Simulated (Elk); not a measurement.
The system is PbS (Galena).

```
Pb S
1.0
     0.00000    2.96575    2.96575
     2.96575    0.00000    2.96575
     2.96575    2.96575    0.00000
Pb S
1 1
Direct
  0.00000 0.00000 0.00000
  0.50000 0.50000 0.50000
```

Base run:

* Program: Elk 11.2.3 (patched build)
* Functional: TB-mBJ
* Potentials or basis: APW+lo
* rgkmax: 8
* k mesh: 8 × 8 × 8
* Occupations: fermi-dirac, width 0.05 eV
* Spin: spin-orbit coupling, no magnetisation

Its results: band gap on the k mesh 0.66 eV, direct.

**Question.** The run is repeated on the same cell with these changes: spin from spin-orbit coupling, no magnetisation to no spin polarisation. What comes out?

**Answer.** Band gap on the k mesh 1.00 eV, direct.

Spin-orbit coupling splits the band edges, which narrows the gap.

Caveats: this is a model potential without an energy functional, so only levels have meaning; spin-orbit coupling enters by a second variation, which tends to give splittings of heavy p shells too low and no reliable volumes (some runs); spin-orbit coupling is left out, which as a rule narrows the gap of such compounds by several tenths of an eV (some runs).

Not every run made on this cell is shown here.

Wall time of the runs with 2 atoms in the input: TB-mBJ band structure, 2.3 min; TB-mBJ band structure with spin-orbit coupling, 8.4 min. They ran on 4 threads of Arm Neoverse V2. Launch command: `OMP_NUM_THREADS=4 elk`. Each time covers all that its run computed. The hosts were shared with other jobs.
